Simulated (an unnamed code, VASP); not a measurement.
Given: the input of a run of VASP 6.6.1 on GaP.

The input INCAR:

```
SYSTEM = GaP
PREC = Accurate
ENCUT = 520
EDIFF = 1E-6
ISMEAR = 0
SIGMA = 0.027000000000000003
LREAL = .FALSE.
LASPH = .TRUE.
NELM = 60
ALGO = Normal
ISIF = 2
LWAVE = .FALSE.
LCHARG = .TRUE.
GGA = PE
LELF = .TRUE.
LVHAR = .TRUE.
```

File KPOINTS:

```
Automatic mesh
0
G
  8 8 4
  0 0 0
```

POSCAR

```
GaP
1.0
    3.8417188846      0.0000000000      0.0000000000
   -1.9208594423      3.3270261483      0.0000000000
    0.0000000000      0.0000000000      6.3329327300
Ga P
2 2
Direct
    0.3333333333      0.6666666667      0.0000544900
    0.6666666667      0.3333333333      0.5000544900
    0.3333333333      0.6666666667      0.3739455100
    0.6666666667      0.3333333333      0.8739455100
```

Potentials or basis: VASP PAW PBE potentials, release 64 (Ga_d, P).

The run is started by

```console
$ cat potpaw_PBE.64/Ga_d/POTCAR potpaw_PBE.64/P/POTCAR > POTCAR
$ mpirun -np 1 vasp_std > vasp.out
```

Task: Translate it to the unnamed code. Potentials there: unnamed-code PAW.

Result: As run (the cutoff follows the program's own potentials):

Contents of input.yaml:

```yaml
crystal:
  lattice:
    - [3.8417188846, 0.0, 0.0]
    - [-1.9208594423, 3.3270261483, 0.0]
    - [0.0, 0.0, 6.33293273]
  atoms:
    - { symbol: Ga, position: [0.3333333333, 0.6666666667, 5.449e-05] }
    - { symbol: Ga, position: [0.6666666667, 0.3333333333, 0.50005449] }
    - { symbol: P, position: [0.3333333333, 0.6666666667, 0.37394551] }
    - { symbol: P, position: [0.6666666667, 0.3333333333, 0.87394551] }
hamiltonian:
  xc: pbe
  pseudopotentials: { kind: paw }
kpoints:
  mp_grid: { grid: [8, 8, 4] }
scf:
  occupations: { method: gaussian, width: 0.027 }
output:
  forces: true
  stress: true
  eigenvalues: true
```

Potentials or basis: unnamed-code PAW.

The run is started by

```sh
$ dft run input.yaml --threads 2 --pin off --max-ram 5632MiB --backend cpu --events-out ev --progress --plain --runs-dir out
```

Both were run:

|  | VASP | unnamed code | unnamed code less VASP |
| --- | --- | --- | --- |
| gap on the k mesh at the Fermi level (eV) | 1.37 | 1.37 | +0.001 |
| least direct gap on the mesh (eV) | 1.37 | 1.37 | +0.001 |
| pressure (GPa) | 2.4 | 2.5 | +0.10 |

A k mesh can miss the band edges.

Time and hardware:

|  | VASP | unnamed code |
| --- | --- | --- |
| wall time | not given | 2.3 s |
| run on | 1 core | 2 threads |
| processor | Intel Xeon 6975P-C (Granite Rapids) | Intel Xeon at 2.7 GHz |
| launch command | `mpirun -np 1 vasp_std > vasp.out` | `dft run input.yaml --threads 2 --pin off --max-ram 5632MiB --backend cpu --events-out ev --progress --plain --runs-dir out` |

Each run was timed once on a shared host, so it is rough. A run may also have computed things that aren't shown. The unnamed code was a development build. These times show the scale of the cost.
